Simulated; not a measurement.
LiPb, one cell by several methods

```
Li Pb
1.0
     2.49350    1.43962    2.06267
    -2.49350    1.43962    2.06267
     0.00000   -2.87925    2.06267
Li Pb
1 1
Direct
  0.50000 0.50000 0.50000
  0.00000 0.00000 0.00000
```

Atoms are numbered in the order listed.

The cell is COD entry 1523130, as deposited and not checked against the literature; nothing was relaxed.

No spin–orbit coupling, which matters for the heavy atoms here.

All numbers are computed: DFT, PBEsol, PAW with the program's default frozen-core files, scalar-relativistic; DFT, PBEsol, all-electron PAW with datasets made for the crystal, scalar-relativistic; DFT, PBEsol, all-electron LAPW, scalar-relativistic.

For PAW: a Γ-centred 10×10×10 k mesh, Fermi–Dirac smearing of 0.03 eV, cutoff 420 eV, no spin polarisation; the PAW files were made with PBE, and the program remakes their frozen cores for this functional. The crystal-made all-electron datasets (AE datasets) take a cutoff of 260 eV at this cell. LAPW targets a basis error of 1 meV/atom. The runs share mesh, smearing and spin set-up. Plane-wave (PAW) pressures include the program's estimate of the Pulay term.

Stress and pressure are positive in compression.

Spin–orbit coupling is left out, which moves gradients at and beside heavy atoms by some per cent and at worst by a factor of two.

In a metal, gradients converge slowly with the k mesh: the values move by tens of per cent from one mesh to another, at times in sign, so only the comparison on one mesh counts.

Levels count from the Fermi level.

| quantity | PAW | AE datasets | LAPW |
| --- | --- | --- | --- |
| pressure (GPa) | -1.01 | -1.01 | -1.01 |
| stress xx (GPa) | -0.90 | -0.90 | -0.90 |
| stress zz (GPa) | -1.23 | -1.23 | -1.23 |
| highest filled level at L (eV) | -3.907 | -3.907 | -3.907 |
| lowest empty level at L (eV) | 4.606 | 4.606 | 4.606 |
| highest filled level at H2 (eV) | -0.502 | -0.503 | -0.503 |
| lowest empty level at H2 (eV) | 2.507 | 2.507 | 2.507 |
| highest filled level at Γ (eV) | -10.432 | -10.432 | -10.432 |
| lowest empty level at Γ (eV) | 2.295 | 2.295 | 2.295 |
| field gradient Vzz at Pb2 (10²¹ V/m²) | 3.11 | 3.11 | – |

PAW's pressure differs from the LAPW value by about 0.01 GPa or less.

Timing: 3 timed runs behind this (inputs of 2 atoms) took 12 to 19 s of wall time each, on one thread of Arm Neoverse V2. Launch command: `dft run input.yaml --threads 1 --pin off --max-ram 3072MiB --backend cpu --events-out ev --progress --plain --runs-dir out`. The hosts were shared with other jobs. The program was a development build.
